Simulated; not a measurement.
TiSb, DFT, PBE, PAW with the program's default frozen-core files, scalar-relativistic, run on 1 thread of Intel(R) Xeon(R) Processor @ 2.70GHz on a shared host.

The geometry is COD entry 1531830, unchecked; take it as a test cell. The listed cell was then made from it by scaling, straining or moving an atom.

Command: `dft run input.yaml --threads 1 --pin off --max-ram 4096MiB --backend cpu --events-out ev --progress --plain --runs-dir out`

```yaml
crystal:
  lattice:
    - [4.1032991169, -0.0615494868, -0.0615494868]
    - [-2.1049529776, 3.584336018, -0.0225286757]
    - [-0.094254, -0.094254, 6.2836]
  atoms:
    - { symbol: Ti, position: [0.0, 0.0, 0.0] }
    - { symbol: Ti, position: [0.0, 0.0, 0.5] }
    - { symbol: Sb, position: [0.3333333333, 0.6666666667, 0.25] }
    - { symbol: Sb, position: [0.6666666667, 0.3333333333, 0.75] }
kpoints:
  mp_grid: { grid: [12, 12, 7] }
scf:
  occupations: { method: fermi_dirac, width: 0.03 }
hamiltonian:
  xc: pbe
  pseudopotentials: { kind: paw }
output:
  forces: true
  stress: true
  eigenvalues: true
  efg: { contact_densities: true }
  write_density: true
  write_potential: true
  elf: true
  volumetric_format: npy
```

(1) How large is the problem that the program sets up?

(2) About how long does it take, and how much memory does it use?

(3) And the same cell and mesh by all-electron LAPW, asked for forces, stress, eigenvalues, on the same hardware?

(4) And the same cell and mesh by crystal-made all-electron datasets, asked for forces, stress, eigenvalues, efg, on the same hardware?

Results:

(1) 506 irreducible k-points, 1775 plane waves at Γ, 33 bands.

(2) 94 s of wall time for 6 SCF iterations, with a peak of 1.2 GiB. Times on shared machines scatter by tens of per cent.

(3) 8.5 min, peak memory 3.1 GiB.

(4) 4.9 min, peak memory 2.9 GiB.
